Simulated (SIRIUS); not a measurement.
AlP under changes of volume

One of the cells (20.246 Å³/atom); the others are scaled copies at fixed shape and fractional positions:

```
P Al
1.0
     0.00000    2.72550    2.72550
     2.72550    0.00000    2.72550
     2.72550    2.72550    0.00000
P Al
1 1
Direct
  0.75000 0.75000 0.75000
  0.00000 0.00000 0.00000
```

* Program: SIRIUS 7.12.0
* Functional: AM05
* Potentials or basis: all-electron FP-LAPW
* Cutoff: 179 eV
* Basis: apw+lo standard
* k mesh: 8 × 8 × 8
* Occupations: fermi-dirac, width 0.05 eV
* Spin: no spin polarisation

| volume (Å³/atom) | energy over the lowest point (meV/atom) | gap on the mesh (eV) |
| --- | --- | --- |
| 19.031 | 31.11 | 1.36 |
| 19.436 | 15.51 | 1.41 |
| 19.841 | 5.46 | 1.45 |
| 20.246 | 0.46 | 1.50 |
| 20.651 | 0.00 | 1.54 |
| 21.056 | 3.65 | 1.58 |
| 21.461 | ? | ? |

Question: What does the run at 21.461 Å³/atom give?

Answer: Energy over the lowest point 10.94 meV/atom; gap on the mesh 1.62 eV.

Worked out: A Birch-Murnaghan fit of order 3 (a polynomial in V^(-2/3)) to the other rows has its minimum at 20.49 Å³/atom with B0 = V·E''(V) = 86 GPa and B' = 4.1. It gives 11.03 meV/atom at 21.461 Å³/atom, against the run's 10.94. A straight line through the other rows of the gap, of slope 2.18 eV per unit of ln V, extrapolates to 1.62 eV, against the run's 1.62.

Energies are extrapolated to zero smearing.

A mesh can miss the band edges.

Time and hardware: 7 timed runs behind this (AM05 equation of state; inputs of 2 atoms) needed 27 to 31 s of wall time each (median 29 s), on one thread of Arm Neoverse V2. The hosts were shared with other jobs.
